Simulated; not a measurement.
# LaBi across functionals

```yaml
crystal:
  lattice:
    - [0.00000, 3.28250, 3.28250]
    - [3.28250, 0.00000, 3.28250]
    - [3.28250, 3.28250, 0.00000]
  atoms:
    - { symbol: La, position: [0.00000, 0.00000, 0.00000] }
    - { symbol: Bi, position: [0.50000, 0.50000, 0.50000] }
```

Atoms are numbered in the order listed.

The cell is COD entry 9008657, as deposited and not checked against the literature; nothing was relaxed. It differs from other determinations.

No spin–orbit coupling, which matters for the heavy atoms here.

One fixed cell is solved with several functionals by frozen-core PAW, scalar-relativistically. A positive pressure means that the functional wants a larger cell.

The PAW files were made with PBE; their cores are remade for each functional.

Sampling and basis: a Γ-centred 10×10×10 k mesh, Fermi–Dirac smearing of 0.03 eV, cutoff 420 eV, no spin polarisation.

Cutoffs: PBE 420 eV, LDA 420 eV, PBEsol 420 eV, r²SCAN 500 eV.

```json
{"setting": "PBE", "P (GPa)": "2.26", "lowest level at Γ above −25 eV, from the valence-band top or, without a gap, the Fermi level (eV)": "-21.71"}
{"setting": "LDA", "P (GPa)": "-1.53", "lowest level at Γ above −25 eV, from the valence-band top or, without a gap, the Fermi level (eV)": "-21.60"}
{"setting": "PBEsol", "P (GPa)": "-0.18", "lowest level at Γ above −25 eV, from the valence-band top or, without a gap, the Fermi level (eV)": "-21.66"}
{"setting": "r²SCAN", "P (GPa)": "2.45", "lowest level at Γ above −25 eV, from the valence-band top or, without a gap, the Fermi level (eV)": "-22.34"}
```

Timing: 4 timed runs behind this (inputs of 2 atoms) took 8.1 to 16 s of wall time each, on one thread of Arm Neoverse V1 (where recorded). Launch command of the longest: `dft run input.yaml --threads 1 --pin off --max-ram 2048MiB --backend cpu --events-out ev --progress --plain --runs-dir out`. Some hosts were shared with other jobs. The program was a development build.
